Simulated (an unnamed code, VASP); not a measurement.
## Ga35PtN36 (Pt_Ga): VASP beside the unnamed code

One calculation is typed for both programs; each brings its own data sets. How far apart do they land? Of the first pair: The structure shown is the start of the unnamed-code relaxation below; VASP solves that cell, so the two are compared at the walk's first step.

Calculated with the unnamed code; plane waves, with VASP 6.6.1 beside it; r2SCAN.

### 1. The structure

The cell holds 72 atoms: 35 Ga, 36 N and 1 Pt. Cell: a = 9.550 Å, b = 9.550 Å, c = 10.368 Å, α = 90.0°, β = 90.0°, γ = 120.0°. It derives from GaN (GaN (P6_3mc)). Nearest the centre at fractional (0.444, 0.556, 0.500): Pt72 at 0.05 Å, N55 at 1.92 Å, N56 at 1.95 Å, N40 at 1.96 Å, N52 at 1.98 Å, Ga22 at 3.13 Å, Ga5 at 3.13 Å, Ga29 at 3.14 Å. The cell carries charge +1.

Structure file:

```cif
data_structure
_symmetry_space_group_name_H-M 'P 1'
_symmetry_Int_Tables_number 1
_cell_length_a 9.5498
_cell_length_b 9.5498
_cell_length_c 10.3677
_cell_angle_alpha 90.000
_cell_angle_beta 90.000
_cell_angle_gamma 120.000
_cell_volume 818.84
loop_
_atom_site_label
_atom_site_type_symbol
_atom_site_fract_x
_atom_site_fract_y
_atom_site_fract_z
_atom_site_occupancy
Ga1 Ga 0.22734 0.11096 0.25017 1
Ga2 Ga 0.11159 0.21885 0.50303 1
Ga3 Ga 0.21949 0.10617 0.75232 1
Ga4 Ga 0.10530 0.21796 0.00000 1
Ga5 Ga 0.22468 0.44836 0.25320 1
Ga6 Ga 0.10629 0.55610 0.50059 1
Ga7 Ga 0.21754 0.44440 0.75176 1
Ga8 Ga 0.11446 0.56084 0.00180 1
Ga9 Ga 0.21667 0.77677 0.25053 1
Ga10 Ga 0.11153 0.89397 0.49783 1
Ga11 Ga 0.22267 0.78236 0.74691 1
Ga12 Ga 0.10521 0.88651 0.00047 1
Ga13 Ga 0.55014 0.10613 0.25004 1
Ga14 Ga 0.45016 0.22542 0.49802 1
Ga15 Ga 0.55009 0.10999 0.75097 1
Ga16 Ga 0.44328 0.22601 0.00205 1
Ga17 Ga 0.56116 0.44529 0.24937 1
Ga18 Ga 0.55397 0.44113 0.75359 1
Ga19 Ga 0.44487 0.55396 0.00407 1
Ga20 Ga 0.55391 0.78168 0.24796 1
Ga21 Ga 0.44571 0.88522 0.50210 1
Ga22 Ga 0.55294 0.77434 0.74568 1
Ga23 Ga 0.44043 0.88677 0.00316 1
Ga24 Ga 0.88763 0.11556 0.25011 1
Ga25 Ga 0.77648 0.21843 0.50327 1
Ga26 Ga 0.89353 0.11352 0.74646 1
Ga27 Ga 0.77314 0.22326 0.99955 1
Ga28 Ga 0.88935 0.44547 0.25431 1
Ga29 Ga 0.77379 0.55727 0.49834 1
Ga30 Ga 0.88334 0.44358 0.74879 1
Ga31 Ga 0.77344 0.55050 0.99750 1
Ga32 Ga 0.89318 0.78184 0.24665 1
Ga33 Ga 0.78096 0.89264 0.50314 1
Ga34 Ga 0.88325 0.77627 0.74830 1
Ga35 Ga 0.77833 0.89415 0.00097 1
N36 N 0.22357 0.11659 0.43637 1
N37 N 0.10872 0.22583 0.18782 1
N38 N 0.22395 0.11590 0.94083 1
N39 N 0.11297 0.22678 0.68480 1
N40 N 0.22284 0.44298 0.43344 1
N41 N 0.11133 0.55972 0.18490 1
N42 N 0.22546 0.44372 0.93449 1
N43 N 0.11155 0.55386 0.69242 1
N44 N 0.21632 0.77573 0.43728 1
N45 N 0.11324 0.88724 0.19171 1
N46 N 0.21852 0.77699 0.94163 1
N47 N 0.11240 0.89409 0.69009 1
N48 N 0.55068 0.10952 0.43521 1
N49 N 0.44021 0.21657 0.18905 1
N50 N 0.55570 0.10927 0.93346 1
N51 N 0.44598 0.22765 0.68977 1
N52 N 0.55319 0.43865 0.43666 1
N53 N 0.44282 0.55211 0.19191 1
N54 N 0.55857 0.44971 0.94029 1
N55 N 0.44605 0.55236 0.68511 1
N56 N 0.55946 0.77985 0.44163 1
N57 N 0.44232 0.89083 0.18438 1
N58 N 0.55445 0.77317 0.94087 1
N59 N 0.44265 0.89197 0.68516 1
N60 N 0.88805 0.10950 0.44259 1
N61 N 0.78152 0.22138 0.18510 1
N62 N 0.88570 0.11318 0.94028 1
N63 N 0.78036 0.22528 0.69199 1
N64 N 0.88911 0.44873 0.44086 1
N65 N 0.77294 0.55207 0.18523 1
N66 N 0.88874 0.44065 0.94134 1
N67 N 0.77297 0.55279 0.68504 1
N68 N 0.88562 0.77494 0.44185 1
N69 N 0.77652 0.89220 0.19097 1
N70 N 0.89088 0.78324 0.93599 1
N71 N 0.77460 0.89164 0.68705 1
Pt72 Pt 0.45042 0.55779 0.49935 1
```

### 2. The unnamed code: relaxation, r2SCAN

The unnamed code runs on its PAW soft_1 files.

The two programs are compared at the cell with which this relaxation starts, whose forces are those of its first step.

File input.yaml:

```yaml
crystal:
  lattice:
    - [3.18327254, 0.0, 0.0]
    - [-1.59163627, 2.75679489, 0.0]
    - [0.0, 0.0, 5.18383161]
  atoms:
    - { symbol: Ga, position: [0.66666667, 0.33333333, 0.49910624] }
    - { symbol: Ga, position: [0.33333333, 0.66666667, 0.99910624] }
    - { symbol: "N", position: [0.66666667, 0.33333333, 0.87589376] }
    - { symbol: "N", position: [0.33333333, 0.66666667, 0.37589376] }
  supercell: [3, 3, 2]
  defects: [{ substitution: { at: 33, symbol: Pt } }]
total_charge: 1
basis:
  ecutwfc: 500
  xc_grid: 2
hamiltonian:
  xc: r2scan
  pseudopotentials: { kind: paw, paw: { folder: soft_1 } }
kpoints:
  mp_grid: { grid: [1, 1, 1], shift: [0.25, 0.25, 0.25] }
magnetization:
  spin_polarized: true
  initial_magnetization: 2
  spin_locking: { lock_magnetization: hard }
scf:
  occupations: { method: fixed }
  max_iter: 60
output:
  forces: true
  charged_corrections: { epsilon: [5.83, 5.83, 6.02], static_epsilon: [10.1, 10.1, 11.19] }
relax:
  f_tol: 0.02
  max_steps: 80
  random_displacement: { amplitude: 0.05, seed: 3778 }
checkpoint:
  write: "../qp1_M2.relax.run"
  compress: false
  write_wavefunctions: true
  write_every: 100000
```

Started as:

```sh
$ dft run input.yaml --threads 4 --pin off --max-ram 15073MiB --backend cpu --events-out ev --progress --plain --runs-dir out
```

Numbers of over 12 decimals in the logs are rounded to 6 here.

Output:

```text
Warning: This run holds its total moment fixed (magnetization.spin_locking.lock_magnetization: hard) and mixes its density by anderson or broyden (scf.mixing.algorithm, typed or taken by auto). Slabs with a fixed moment have converged under broyden above another state at the same moment, at the default mixing steps and at smaller ones, and under scf.lower_state_search: standard, light or off a state that such a mixer [...]
Engine: dft, x86_64-unknown-linux-gnu
Pseudopotentials: kind: paw
Pseudopotential: Ga, paw, valence charge 13, recommended cutoff 500 eV (meta_gga), soft_1/Ga.paw
Pseudopotential: N, paw, valence charge 5, recommended cutoff 500 eV (meta_gga), soft_1/N.paw
Pseudopotential: Pt, paw, valence charge 18, recommended cutoff 500 eV (meta_gga), soft_1/Pt.paw
Functional definition: r2SCAN
  parameter k0 = 0.174
  parameter k1 = 0.065
  parameter a1 = 4.9479
  exchange = r2scan_x(k0 = k0, k1 = k1, a1 = a1)
  correlation = r2scan_c
Crystal: 72 atoms, lattice volume = 818.845 Å³
Basis set: ecut = 500 eV, 20899 PW (Γ), exchange–correlation on 144×144×160 points (8 copies of the dense FFT grid, shifted against one another)
Bands: 399, of which v1, the nominal top of the filled ones, is band 326 counted from 1 (325 counted from 0)
Symmetry: 1 space group operations
k-points: 1
Non-local potential: Ga, projectors of the file, l = 0: 2, l = 1: 2, l = 2: 3, l = 3: 1
Non-local potential: N, projectors of the file, l = 0: 2, l = 1: 2, l = 2: 1
Non-local potential: Pt, projectors of the file, l = 0: 3, l = 1: 2, l = 2: 2, l = 3: 1
PAW form: soft (Blöchl's): semilocal exchange-correlation on the pseudo side does not see the compensation charge
PAW frozen core: Ga, regenerated for the run's functional (the file was generated under x = pbe(κ = 0.804, μ = 0.219515), c = pbe(β = 0.066725))
PAW frozen core: N, regenerated for the run's functional (the file was generated under x = pbe(κ = 0.804, μ = 0.219515), c = pbe(β = 0.066725))
PAW frozen core: Pt, regenerated for the run's functional (the file was generated under x = pbe(κ = 0.804, μ = 0.219515), c = pbe(β = 0.066725))
PAW one-centre angular grid: Ga, 590 points (default); XC on 160 Gauss nodes
PAW one-centre angular grid: N, 302 points (default); XC on 160 Gauss nodes
PAW one-centre angular grid: Pt, 590 points (default); XC on 160 Gauss nodes
Initial density: superposition of atomic densities (chi_scale 0.1, normalization cell, long waves kept (reshape's long-wave potential 0.37 eV rms))
Starting moments: Σ|m| = 2 μB on 72 of 72 sites
Initial wavefunctions: pseudopotential atomic-orbital guess
Functional: x = r2scan, c = r2scan; τ floored in thin density (d = 2e-4 eV/Å³)
SCF iter   1: F=—  HF=-159135.511653 eV  |F-HF|=—  |Δ(HF+E_count)|=         —  Δρ=7.83e-2 (↑6.84e-2 ↓7.83e-2)  dr2=2.94e2  dr2_τ=4.51e0  dr2_m=5.08e-1  M=2.000 μB ∫|m|=2.024 μB  β_m=1.20  ethr=3.10e-3  ⟨swp⟩=4.0  Hψ=2099  notcnv=0  defer=138
preconditioner: auto → Resta (q_TF=auto, 2.627 Å⁻¹)  ε∞=4.4  [insulator: Δε(μ)=0.022 eV  Ē_g=17.945 eV  n_scr=236 (ndim 8)  ℏωp=32.9 eV  f_vac=0.000  ε∞_Penn≈4.4]
spin=Collinear: Resta preconditioning applied to the charge; magnetization (m = ρ↑ − ρ↓) channel mixes plain (no charge-response kernel on spin).
SCF iter   2: F=—  HF=-159104.701748 eV  |F-HF|=—  |Δ(HF+E_count)|=    3.08e1  Δρ=3.99e-2 (↑3.99e-2 ↓3.98e-2)  dr2=3.33e1  dr2_τ=2.24e0  dr2_m=5.48e-1  M=2.000 μB ∫|m|=2.179 μB  β_m=1.20  ethr=3.10e-3  ⟨swp⟩=4.0  Hψ=1558  notcnv=0  defer=141  κ⁻¹=1.0e0(r=1)
SCF iter   3: F=—  HF=-159103.240092 eV  |F-HF|=—  |Δ(HF+E_count)|=    1.46e0  Δρ=2.70e-2 (↑2.70e-2 ↓2.70e-2)  dr2=1.48e1  dr2_τ=5.67e-2  dr2_m=1.17e-2  M=2.000 μB ∫|m|=2.230 μB  β_m=1.20  ethr=3.10e-3  ⟨swp⟩=2.0  Hψ=1529  notcnv=0  defer=141  κ⁻¹=2.8e-2(r=2)
SCF iter   4: F=—  HF=-159102.265158 eV  |F-HF|=—  |Δ(HF+E_count)|=   9.75e-1  Δρ=1.27e-2 (↑1.27e-2 ↓1.26e-2)  dr2=3.11e0  dr2_τ=2.13e-2  dr2_m=8.50e-3  M=2.000 μB ∫|m|=2.197 μB  β_m=1.20  ethr=2.26e-3  ⟨swp⟩=2.5  Hψ=1525  notcnv=0  defer=141  κ⁻¹=5.6e-3(r=3)
SCF iter   5: F=—  HF=-159102.125859 eV  |F-HF|=—  |Δ(HF+E_count)|=   1.39e-1  Δρ=5.73e-3 (↑5.70e-3 ↓5.73e-3)  dr2=6.95e-1  dr2_τ=7.60e-3  dr2_m=1.06e-3  M=2.000 μB ∫|m|=2.157 μB  β_m=1.20  ethr=4.76e-4  ⟨swp⟩=2.5  Hψ=990  notcnv=0  defer=142  κ⁻¹=8.5e-4(r=4)
[...]
--- Relaxed structure (10 steps of the walk, 9 accepted, 0 SCFs on fresh bases) ---
  F+E_penalty+E_count = -159104.28513949 eV   max|allowed force component| = 1.312e-2 eV/Å
  atoms:
    - { symbol: Ga, position: [0.220737, 0.111037, 0.249906] }
    - { symbol: Ga, position: [0.107978, 0.220430, 0.500466] }
    - { symbol: N, position: [0.220455, 0.111693, 0.438496] }
    - { symbol: N, position: [0.109923, 0.221927, 0.187729] }
    - { symbol: Ga, position: [0.221130, 0.110451, 0.750993] }
    - { symbol: Ga, position: [0.109931, 0.222023, 0.999542] }
    - { symbol: N, position: [0.221068, 0.111339, 0.938727] }
    - { symbol: N, position: [0.110742, 0.222000, 0.688245] }
    - { symbol: Ga, position: [0.218488, 0.443870, 0.246387] }
    - { symbol: Ga, position: [0.108368, 0.558444, 0.500783] }
    - { symbol: N, position: [0.208132, 0.439846, 0.434577] }
    - { symbol: N, position: [0.109906, 0.556620, 0.187142] }
    - { symbol: Ga, position: [0.218410, 0.442200, 0.750112] }
    - { symbol: Ga, position: [0.110217, 0.556825, 0.999139] }
    - { symbol: N, position: [0.222482, 0.445431, 0.937991] }
    - { symbol: N, position: [0.111435, 0.555946, 0.688440] }
    - { symbol: Ga, position: [0.220728, 0.778263, 0.249574] }
    - { symbol: Ga, position: [0.108642, 0.889589, 0.500185] }
    - { symbol: N, position: [0.219899, 0.779030, 0.438196] }
    - { symbol: N, position: [0.109617, 0.889106, 0.188717] }
    - { symbol: Ga, position: [0.221351, 0.778112, 0.750633] }
    - { symbol: Ga, position: [0.109942, 0.889382, 1.000490] }
    - { symbol: N, position: [0.220995, 0.778574, 0.938256] }
    - { symbol: N, position: [0.110409, 0.888908, 0.688322] }
    - { symbol: Ga, position: [0.554877, 0.111266, 0.249699] }
    - { symbol: Ga, position: [0.439676, 0.215328, 0.502823] }
    - { symbol: N, position: [0.554860, 0.111978, 0.438102] }
    - { symbol: N, position: [0.442857, 0.221566, 0.188561] }
    - { symbol: Ga, position: [0.555945, 0.110823, 0.751094] }
    - { symbol: Ga, position: [0.442760, 0.221293, 1.000090] }
    - { symbol: N, position: [0.554943, 0.111648, 0.938773] }
    - { symbol: N, position: [0.443567, 0.220761, 0.689729] }
    - { symbol: Ga, position: [0.555251, 0.442912, 0.246819] }
    - { symbol: Pt, position: [0.449842, 0.556776, 0.497629] }
    - { symbol: N, position: [0.560733, 0.435912, 0.439815] }
    - { symbol: N, position: [0.443714, 0.555782, 0.190975] }
    - { symbol: Ga, position: [0.558965, 0.440981, 0.752553] }
    - { symbol: Ga, position: [0.444004, 0.555965, 1.000456] }
    - { symbol: N, position: [0.554914, 0.444652, 0.939696] }
    - { symbol: N, position: [0.447361, 0.554721, 0.691306] }
    - { symbol: Ga, position: [0.555092, 0.780939, 0.246302] }
    - { symbol: Ga, position: [0.439969, 0.892203, 0.501388] }
    - { symbol: N, position: [0.559645, 0.793570, 0.435783] }
    - { symbol: N, position: [0.442498, 0.889522, 0.187476] }
    - { symbol: Ga, position: [0.558313, 0.782546, 0.750990] }
    - { symbol: Ga, position: [0.442629, 0.889569, 0.999364] }
    - { symbol: N, position: [0.554456, 0.777755, 0.938610] }
    - { symbol: N, position: [0.443648, 0.888557, 0.688742] }
    - { symbol: Ga, position: [0.887987, 0.111769, 0.249953] }
[...]
- { symbol: Ga, position: [0.888236, 0.444455, 0.249655] }
    - { symbol: Ga, position: [0.782621, 0.558496, 0.502665] }
    - { symbol: N, position: [0.887775, 0.444746, 0.438011] }
    - { symbol: N, position: [0.777084, 0.555839, 0.189074] }
    - { symbol: Ga, position: [0.889189, 0.443881, 0.750912] }
    - { symbol: Ga, position: [0.778090, 0.556581, 1.000352] }
    - { symbol: N, position: [0.888119, 0.444728, 0.938700] }
    - { symbol: N, position: [0.778962, 0.555955, 0.689612] }
    - { symbol: Ga, position: [0.887792, 0.778176, 0.250093] }
    - { symbol: Ga, position: [0.780062, 0.892924, 0.501039] }
    - { symbol: N, position: [0.886328, 0.778118, 0.438640] }
    - { symbol: N, position: [0.777143, 0.889450, 0.188331] }
    - { symbol: Ga, position: [0.888988, 0.778339, 0.751117] }
    - { symbol: Ga, position: [0.777776, 0.890044, 0.999904] }
    - { symbol: N, position: [0.887886, 0.778272, 0.938974] }
    - { symbol: N, position: [0.778233, 0.889668, 0.688622] }
```

Elapsed: 10 min, on 4 threads of Intel Xeon Platinum 8259CL at 2.50GHz (Skylake/Cascade Lake), shared host; peak memory 5.1 GiB.

### 3. VASP: single point, r2SCAN, start cell, pair 1

The same cell, functional and mesh now go to VASP, with its own data sets.

Lines of VASP's logs that name or quote its potential files are left out.

File INCAR:

```
SYSTEM = Ga35PtN36
PREC = Accurate
ENCUT = 580
EDIFF = 1E-06
NELM = 200
ISMEAR = 0
SIGMA = 0.01
LREAL = Auto
ALGO = Normal
METAGGA = R2SCAN
LASPH = .TRUE.
NELECT = 644
NBANDS = 373
ISPIN = 2
MAGMOM = 0 0 0 0 0 0 0 0 0 -0 -0 0 -0 0 -0 0 -0 0 -0 0 0 0 0 -0 -0 -0 0 -0 0 -0 0 0 0 0 0 0 0 0 -0 0.25 0.01 -0 -0 -0 0 0 0 0.04 0 0 -0 0.15 0 0.01 0.05 0.22 0 0 -0 0.01 0 0 -0 0.03 -0 0 -0 0 0 -0 -0 0.63
LMAXMIX = 4
LORBIT = 11
LWAVE = .FALSE.
LCHARG = .FALSE.
ISIF = 2
ISYM = 0
NUPDOWN = 2
GGA_COMPAT = .FALSE.
LMIXTAU = .TRUE.
```

File POSCAR:

```
Ga35PtN36
1.0
    9.5498176343      0.0000000000      0.0000000000
   -4.7749088171      8.2703846728      0.0000000000
    0.0000000000      0.0000000000     10.3676632292
Ga N Pt
35 36 1
Direct
    0.2273357926      0.1109567495      0.2501718027
    0.1115894594      0.2188531818      0.5030268523
    0.2194866874      0.1061709987      0.7523223727
    0.1052992372      0.2179567301      0.9999954446
    0.2246818439      0.4483550822      0.2532015115
    0.1062914566      0.5560979546      0.5005931313
    0.2175420148      0.4443954115      0.7517590828
    0.1144576457      0.5608447713      0.0017976829
    0.2166658874      0.7767710033      0.2505278135
    0.1115287136      0.8939747415      0.4978308888
    0.2226709178      0.7823616743      0.7469063982
    0.1052121178      0.8865091879      0.0004692254
    0.5501432494      0.1061332737      0.2500418795
    0.4501617719      0.2254159962      0.4980161764
    0.5500869834      0.1099914981      0.7509731776
    0.4432781132      0.2260058116      0.0020458584
    0.5611577705      0.4452869057      0.2493736479
    0.5539676799      0.4411349828      0.7535886175
    0.4448740191      0.5539629874      0.0040663715
    0.5539065012      0.7816846804      0.2479612757
    0.4457122943      0.8852173496      0.5021040793
    0.5529376222      0.7743359291      0.7456753590
    0.4404304287      0.8867721745      0.0031579701
    0.8876258488      0.1155636694      0.2501120978
    0.7764792054      0.2184324033      0.5032702051
    0.8935284829      0.1135175735      0.7464621322
    0.7731388132      0.2232601110      0.9995451020
    0.8893530207      0.4454663411      0.2543061963
    0.7737931640      0.5572735952      0.4983387178
    0.8833413429      0.4435820273      0.7487947697
    0.7734351578      0.5504996660      0.9975041406
    0.8931768238      0.7818421096      0.2466497940
    0.7809587476      0.8926393744      0.5031393174
    0.8832529672      0.7762732030      0.7482951393
    0.7783334641      0.8941478894      0.0009708813
    0.2235686518      0.1165936094      0.4363719095
    0.1087200257      0.2258335100      0.1878205298
    0.2239544592      0.1158985994      0.9408282063
    0.1129675212      0.2267805035      0.6848029149
    0.2228446487      0.4429786697      0.4334376899
    0.1113330309      0.5597231789      0.1849031896
    0.2254559883      0.4437216823      0.9344885907
    0.1115466549      0.5538644430      0.6924241115
    0.2163249906      0.7757252237      0.4372780924
    0.1132429940      0.8872437366      0.1917058797
    0.2185207169      0.7769926375      0.9416314732
    0.1124014952      0.8940894883      0.6900898343
    0.5506780793      0.1095160668      0.4352053978
    0.4402052599      0.2165685238      0.1890538839
    0.5556975641      0.1092685571      0.9334592363
    0.4459763646      0.2276499914      0.6897705724
    0.5531884778      0.4386506969      0.4366585700
    0.4428206777      0.5521128920      0.1919102652
    0.5585702562      0.4497118510      0.9402877760
    0.4460523883      0.5523571370      0.6851145570
    0.5594590668      0.7798526012      0.4416278672
    0.4423163823      0.8908255530      0.1843779990
    0.5544479563      0.7731688734      0.9408667878
    0.4426497489      0.8919722954      0.6851605654
    0.8880532427      0.1094985343      0.4425948161
    0.7815205210      0.2213800292      0.1851014021
    0.8857003738      0.1131759933      0.9402766838
    0.7803587814      0.2252834752      0.6919914200
    0.8891083215      0.4487250771      0.4408567195
    0.7729395177      0.5520663404      0.1852283352
    0.8887390146      0.4406460091      0.9413352637
    0.7729679403      0.5527868631      0.6850443386
    0.8856154705      0.7749381986      0.4418472030
    0.7765242181      0.8921970733      0.1909669475
    0.8908779689      0.7832378125      0.9359918224
    0.7745966306      0.8916435319      0.6870527951
    0.4504218524      0.5577917089      0.4993492637
```

File KPOINTS:

```
Points of the shifted mesh
1
Reciprocal
 0.2500000000  0.2500000000  0.2500000000 1
```

The projector-augmented-wave data sets are Ga_d, N and Pt (PBE family, release 64).

Started as:

```sh
$ export OMP_NUM_THREADS=3
$ mpirun -np 1 vasp_std
```

Output:

```text
[banner, memory and clock lines left out]
running    1 mpi-ranks, on    1 nodes
[...]
Offloading initialized ...    1 GPUs detected
[...]
|                                                                             |
|               ----> ADVICE to this user running VASP <----                  |
|                                                                             |
|     You enforced a specific xc type in the INCAR file but a different       |
|     [... a line on the potential file left out ...]
|     I HOPE YOU KNOW WHAT YOU ARE DOING!                                     |
|                                                                             |

 LDA part: xc-table for (None), standard interpolation
 POSCAR, INCAR and KPOINTS ok, starting setup
[...]
entering main loop
       N       E                     dE             d eps       ncg     rms          rms(c)
DAV:   1     0.132677640850E+05    0.13268E+05   -0.24312E+05  1500   0.352E+03
DAV:   2     0.262865146974E+04   -0.10639E+05   -0.10184E+05  1492   0.103E+03
DAV:   3    -0.466180957212E+03   -0.30948E+04   -0.29210E+04  1748   0.358E+02
DAV:   4    -0.942837400323E+03   -0.47666E+03   -0.46273E+03  1584   0.137E+02
DAV:   5    -0.100803966897E+04   -0.65202E+02   -0.64474E+02  2560   0.497E+01BRMIX: very serious problems
 the old and the new charge density differ
 old charge density:   645.00000 new  644.00000
    0.542E+01
DAV:   6    -0.823163659784E+03    0.18488E+03   -0.26654E+02  2256   0.637E+01    0.423E+01
DAV:   7    -0.827278539006E+03   -0.41149E+01   -0.77657E+01  1720   0.203E+01    0.163E+01
DAV:   8    -0.828275065611E+03   -0.99653E+00   -0.88860E+00  2024   0.172E+01    0.115E+01
DAV:   9    -0.828385757433E+03   -0.11069E+00   -0.14161E+00  2048   0.722E+00    0.668E+00
[...]
DAV:  22    -0.828467461555E+03    0.71459E-05   -0.39679E-06  1168   0.149E-02    0.179E-03
DAV:  23    -0.828467459460E+03    0.20945E-05   -0.20795E-06   872   0.701E-03    0.158E-03
DAV:  24    -0.828467459914E+03   -0.45375E-06   -0.99636E-07   872   0.458E-03
   1 F= -.82846746E+03 E0= -.82846746E+03  d E =-.123369E-26  mag=     2.0000
```

Hardware: 1 × NVIDIA H100 80GB HBM3 (shared with other runs) with 1 MPI rank × 3 threads of AMD EPYC 7R13 (Zen 3), shared host.

OUTCAR, selected parts (step 3):

```text
  FREE ENERGIE OF THE ION-ELECTRON SYSTEM (eV)
  ---------------------------------------------------
  free  energy   TOTEN  =      -828.4674599140 eV

  energy  without entropy=     -828.4674599140  energy(sigma->0) =     -828.46745991

 magnetization (x)
# of ion       s       p       d       tot
------------------------------------------
    1       -0.000   0.000  -0.000   0.000
    2        0.004   0.004   0.006   0.013
    3        0.000   0.000   0.000   0.000
    4        0.000   0.001   0.000   0.001
    5       -0.002  -0.003   0.007   0.002
    6       -0.001   0.001   0.007   0.006
    7        0.001   0.004   0.001   0.006
    8        0.000   0.000   0.000   0.000
    9       -0.000   0.000  -0.000   0.000
   10       -0.001  -0.001  -0.000  -0.001
   11        0.000   0.000  -0.000   0.000
   12        0.000   0.000  -0.000   0.000
   13       -0.000  -0.001   0.000  -0.001
[...]
--------------------------------------------------
tot          0.081   0.786   0.798   1.664

[... 1 further part left out ...]
```

The run ends at a pressure of 1.22 GPa, with forces up to 2.5 eV/Å.

[end of part 1 of 2]

[Lines on the potential files, build, host, timing and source positions are cut from VASP's logs without a mark.]

[Logs are printed without paths, hosts, clocks, repeated set-up lines and the standing remarks that a program may print on its own settings, such as how far it seeks lower states.]

[Hosts, paths, dates, database ids (printed as entryN), source tags and the programs' standing remarks are cut or masked in the printed files.]

[VASP runs that did not converge can be left out without a line of their own.]
